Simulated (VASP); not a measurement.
MnS under changes of volume

One of the cells (13.314 Å³/atom); the others are scaled copies at fixed shape and fractional positions:

```
CELL_PARAMETERS angstrom
0.00000 2.37012 2.37012
2.37012 0.00000 2.37012
2.37012 2.37012 0.00000
ATOMIC_POSITIONS crystal
Mn 0.00000 0.00000 0.00000
S 0.50000 0.50000 0.50000
```

| Quantity | Value |
| --- | --- |
| Program | VASP 6.6.1 |
| Functional | LDA |
| Potentials or basis | VASP PAW LDA potentials, release 64 (Mn_pv, S) |
| Cutoff | 520 eV |
| k mesh | 8 × 8 × 8 |
| Occupations | fermi-dirac, width 0.05 eV |
| Spin | collinear spin, ferromagnetic start |
| Starting moments | [4.0, 0.0] μB |

```csv
volume (Å³/atom),energy over the lowest point (meV/atom),pressure (GPa),moment (μB per cell)
12.782,?,?,?
13.048,1.01,1.9,3.06
13.314,0.00,0.0,3.16
13.580,0.99,-1.4,3.28
13.847,4.46,-2.8,3.39
```

Problem. What does the run at 12.782 Å³/atom give?

Solution. Energy over the lowest point 6.50 meV/atom; pressure 4.9 GPa; moment 3.02 μB per cell.

Worked out: A Birch-Murnaghan fit of order 2 (a polynomial in V^(-2/3)) to the other rows has its minimum at 13.31 Å³/atom with B0 = V·E''(V) = 71 GPa. It gives 4.77 meV/atom at 12.782 Å³/atom, against the run's 6.50, and -dE/dV = 3.1 GPa, against 4.9. A straight line through the other rows of the moment, of slope 0.417 μB per Å³/atom, extrapolates to 2.95 μB, against the run's 3.02.

Energies are extrapolated to zero smearing.

Caveats: a cell with one magnetic atom can't hold antiferromagnetic order, which such compounds often take.

Time and hardware: 5 timed runs behind this (LDA equation of state; inputs of 2 atoms) took 22 to 28 s of wall time each (median 26 s), on one MPI rank of Intel Xeon Platinum 8488C (Sapphire Rapids). Launch command: `mpirun -np 1 vasp_std > vasp.out`. The hosts were shared with other jobs, which can slow a run.
